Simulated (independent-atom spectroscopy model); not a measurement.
CsAgCl₂: calculated X-ray and electron spectroscopy data

Density 4.337 g/cm³ (from a cell in the Crystallography Open Database); formula mass 312 g/mol; mass fractions Cs 42.6 %, Ag 34.6 %, Cl 22.8 %.

**X-ray optical constants.** Computed refractive index n = 1 − δ + iβ (Henke tables, independent atoms, no near-edge structure). The attenuation length counts photoabsorption alone, and no critical angle is given where β exceeds 0.3 δ.

```tsv
hν (eV)	δ	β	attenuation length (μm)	critical angle (°)
91.84	1.693e-02	3.275e-02	0.0328	–
961	6.320e-04	3.196e-04	0.321	–
1253.6	4.247e-04	1.505e-04	0.523	–
1740	2.324e-04	5.311e-05	1.07	1.24
2984.3	7.616e-05	1.267e-05	2.61	0.707
6930.3	1.622e-05	2.138e-06	6.66	0.326
11500	5.963e-06	3.295e-07	26.0	0.198
12200	5.293e-06	2.640e-07	30.6	0.186
17479.3	2.555e-06	6.798e-08	83.0	0.130
20400	1.866e-06	3.785e-08	128	0.111
```

The total electron density is 1.14 per Å³.

**Photoelectron survey.** Simulated without chemical shifts from Dirac-Slater cross sections, dipole angular factors and TPP-2M paths; analyser transmission is flat. The TPP-2M gap parameter is set to 0, which shortens the paths if the solid is an insulator. Listed are full shells bound by more than 14 eV, with kinetic energy above 150 eV and area above 1 % of the strongest (a doublet is listed only if both partners pass the cuts on binding and kinetic energy, and then whole if its stronger partner passes 1 %); Auger lines and the 2s levels of N, O and F are left out, and shallow levels are bands in real solids.

Conditions: photon energy 1253.6 eV, 54.7° between source and analyser.

Peaks as binding energy (eV) (assignment, relative intensity): 18.0 (Cl 3s, 2.7), 22.7 (Cs 5s, 1.3), 58.3 (Ag 4p3/2, 9.4), 63.7 (Ag 4p1/2, 4.8), 77.5 (Cs 4d5/2, 23.1), 79.8 (Cs 4d3/2, 16.0), 97.0 (Ag 4s, 4.2), 161.3 (Cs 4p3/2, 16.1), 172.4 (Cs 4p1/2, 7.7), 200.0 (Cl 2p3/2, 22.8), 202.0 (Cl 2p1/2, 11.7), 232.3 (Cs 4s, 6.3), 270.0 (Cl 2s, 20.9), 368.3 (Ag 3d5/2, 68.0), 374.0 (Ag 3d3/2, 46.5), 573.0 (Ag 3p3/2, 35.9), 603.8 (Ag 3p1/2, 17.0), 719.0 (Ag 3s, 10.7), 726.6 (Cs 3d5/2, 100.0), 740.5 (Cs 3d3/2, 67.5), 1003.0 (Cs 3p3/2, 24.8), 1071.0 (Cs 3p1/2, 9.2).

**Photon attenuation.** Calculated by the mixture rule from the Elam, Ravel and Sieber tables (narrow beam).

```csv
hν (keV),μ/ρ (cm²/g),half-value layer (mm),photo (%),coherent (%),incoherent (%)
4.1,736.1,0.00217,99.4,0.6,0.0
8.048,232.7,0.00687,98.8,1.2,0.0
20,20.15,0.0793,94.3,5.2,0.5
36.7,20.53,0.0779,97.3,2.1,0.6
50,9.129,0.175,95.7,3.0,1.3
59.54,5.730,0.279,94.3,3.6,2.1
80,2.615,0.611,90.6,4.8,4.6
100,1.461,1.09,86.2,5.8,8.0
109,1.173,1.36,83.9,6.2,9.9
122.1,0.8850,1.81,80.4,6.7,12.9
```

**X-ray fluorescence.** Calculated with the Sherman equation for a thick sample under monochromatic light: primary fluorescence only, ideal detector. Only a fixed set of main lines is modelled (Kα, Kβ; from Sc Lℓ, Lη, Lα, Lβ1-4,6,15, Lγ1-3; from Gd Mα and Mβ, which are rough), and Siegbahn partners within 80 eV are merged at their weighted mean. Lines under 1 keV or 0.3 % are left out.

Conditions: 59.54 keV photons, incidence 60°, take-off 40° from the surface.

```csv
energy (keV),assignment,relative intensity,depth (μm)
4.285,"Cs Lα1,2",0.33,2.2
21.990,Ag Kα2,29.5,75
22.163,Ag Kα1,56.6,76
24.932,"Ag Kβ1,3",19.6,97
25.456,Ag Kβ2,3.5,100
30.625,Cs Kα2,52.8,72
30.973,Cs Kα1,100.0,73
34.964,"Cs Kβ1,3",37.3,94
35.819,Cs Kβ2,8.2,98
```

The depth is the 1/e sampling depth of each line in this geometry.
